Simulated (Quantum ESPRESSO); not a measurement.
# Ni3Pt under changes of volume

One of the cells (11.904 Å³/atom); the others are scaled copies at fixed shape and fractional positions:

```
CELL_PARAMETERS angstrom
3.62457 0.00000 0.00000
0.00000 3.62457 0.00000
0.00000 0.00000 3.62457
ATOMIC_POSITIONS crystal
Pt 0.00000 0.00000 0.00000
Ni 0.50000 0.50000 0.00000
Ni 0.00000 0.50000 0.50000
Ni 0.50000 0.00000 0.50000
```

The cell comes from a database or a generator and needn't be the stable form of this composition.

```yaml
Program: Quantum ESPRESSO 7.5
Functional: LDA
Potentials_or_basis: GBRV 1.5 LDA
Cutoff: 612 eV
Density_cutoff: 4898 eV
k_mesh: 7 × 7 × 7
Occupations: fermi-dirac, width 0.05 eV
Spin: collinear spin, ferromagnetic start
Starting_moments: "[0.0, 1.0, 1.0, 1.0] μB"
```

```csv
volume (Å³/atom),energy over the lowest point (meV/atom),pressure (GPa),moment (μB per cell)
11.190,0.20,2.5,1.93
11.428,0.00,-3.0,1.97
11.666,7.69,-7.9,2.01
11.904,22.29,-12.3,2.05
12.143,?,?,?
12.381,69.12,-19.4,2.15
12.619,99.78,-22.2,2.22
```

Problem. What does the run at 12.143 Å³/atom give?

Solution. Energy over the lowest point 43.04 meV/atom; pressure -16.1 GPa; moment 2.09 μB per cell.

Worked out: A Birch-Murnaghan fit of order 3 (a polynomial in V^(-2/3)) to the other rows has its minimum at 11.31 Å³/atom with B0 = V·E''(V) = 269 GPa and B' = 5.2. It gives 43.09 meV/atom at 12.143 Å³/atom, against the run's 43.04, and -dE/dV = -15.8 GPa, against -16.1. A parabola through the other rows of the moment, of slope 0.22 μB per Å³/atom there, gives 2.10 μB, against the run's 2.09.

Energies are extrapolated to zero smearing.

Timing: 7 timed runs behind this (LDA single point; inputs of 4 atoms) took 71 to 80 s of wall time each (median 78 s), on 2 MPI ranks of AMD EPYC 7571. Launch command: `OMP_NUM_THREADS=1 mpirun -n 2 pw.x -nk 2 -in pw.in > pw.out`. The hosts were shared with other jobs, which can slow a run.
